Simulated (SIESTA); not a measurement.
The system is NiS2 (Vaesite).

```
Ni S
1.0
     5.68730    0.00000    0.00000
     0.00000    5.68730    0.00000
     0.00000    0.00000    5.68730
Ni S
4 8
Direct
  0.00000 0.50000 0.50000
  0.50000 0.50000 0.00000
  0.50000 0.00000 0.50000
  0.00000 0.00000 0.00000
  0.39550 0.10450 0.89550
  0.10450 0.89550 0.39550
  0.89550 0.39550 0.10450
  0.60450 0.60450 0.60450
  0.60450 0.89550 0.10450
  0.89550 0.10450 0.60450
  0.10450 0.60450 0.89550
  0.39550 0.39550 0.39550
```

Base run:

- Program: SIESTA 5.4.2
- Functional: LDA
- Potentials or basis: PseudoDojo 0.4 standard (LDA files)
- Basis: DZP (energy shift 0.003 Ry; two zetas on semicore shells)
- Grid cutoff: 800 Ry
- Energy shift: 0.003 Ry
- k mesh: 5 × 5 × 5
- Occupations: fermi-dirac, width 0.05 eV
- Spin: collinear spin, ferromagnetic start
- Starting moments: [1.0, 1.0, 1.0, 1.0, 0.0, 0.0, 0.0, 0.0, 0.0, 0.0, 0.0, 0.0] μB

Its results: band gap on the k mesh none (metal or under the smearing width); pressure -10.8 GPa; net moment 0.00 μB per cell; largest force 0.844 eV/Å.

Q: The run is repeated on the same cell with these changes: functional from LDA to PBEsol; potentials or basis from PseudoDojo 0.4 standard (LDA files) to PseudoDojo 0.4 standard (PBEsol files). What comes out?

A: Band gap on the k mesh none (metal or under the smearing width); pressure -7.7 GPa; net moment 0.00 μB per cell; largest force 0.863 eV/Å.

Caveats: short orbitals over semicore shells can move pressures by several GPa; the basis of atomic orbitals isn't converged, which shifts pressures, moduli and gaps.

Wall times with 12 atoms in the input: LDA band structure, 7.8 min; PBEsol band structure, 8.8 min. They ran on one thread of Arm Neoverse V1. Launch command: `siesta < NiS2.fdf > NiS2.out 2>&1`. The times give a sense of scale, and aren't a controlled comparison. The hosts were shared with other jobs.
